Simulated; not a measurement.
Calculated electric field gradients for Na2SO4

The cell is a structure deposited in the COD whose atoms were relaxed with PBE, the cell held.

Space group Fddd:1 (No. 70); a = 5.8680, b = 9.8290, c = 12.3020 Å.

```
site  Wyckoff  site symmetry       x       y       z
  Na      16f            .2.  0.2500  0.4347  0.2500
   S       8b            222  0.7500  0.7500  0.7500
   O      32h              1  0.6028  0.6600  0.8186
```

One atom of each set is listed; the run and its k-mesh use a cell of 14 atoms with edges of 7.87, 6.81, 5.72 Å.

All values are calculated (DFT, PBE, plane waves and PAW, scalar-relativistic, 420 eV cutoff, Γ-centred 5×5×5 k-points, Fermi–Dirac smearing 0.02 eV), not measured.

Conventions: |V_zz| ≥ |V_yy| ≥ |V_xx|, η = (V_xx − V_yy)/V_zz, C_Q = eQV_zz/h.

Na-23: I = 3/2, Q = 104.0 mb; S-33: I = 3/2, Q = -69.40 mb; 17O: I = 5/2, Q = -25.58 mb. Nuclear quadrupole moments: year-2017 set (Pyykkö).

```csv
site,atoms,first shell,V_zz (10²¹ V/m²),η,C_Q (MHz)
Na,4,6 O at 2.32–2.52 Å,-1.15,0.56,-2.89
S,2,4 O at 1.50 Å,0.31,0.60,-0.525
O,8,1 S at 1.50 Å; also 3 Na at 2.32–2.52 Å,13.63,0.10,-8.43
```

At O V_zz points along its bond to S (within 3°).

The relaxation (4 steps) took 56 s of wall time (56 s of CPU time) and 0.57 GiB at its peak, on 1 thread of Arm Neoverse V1 (aarch64; 8 cores open to the job, memory cap 2.5 GiB, no GPU), a shared host with a load of 0.7 a core.
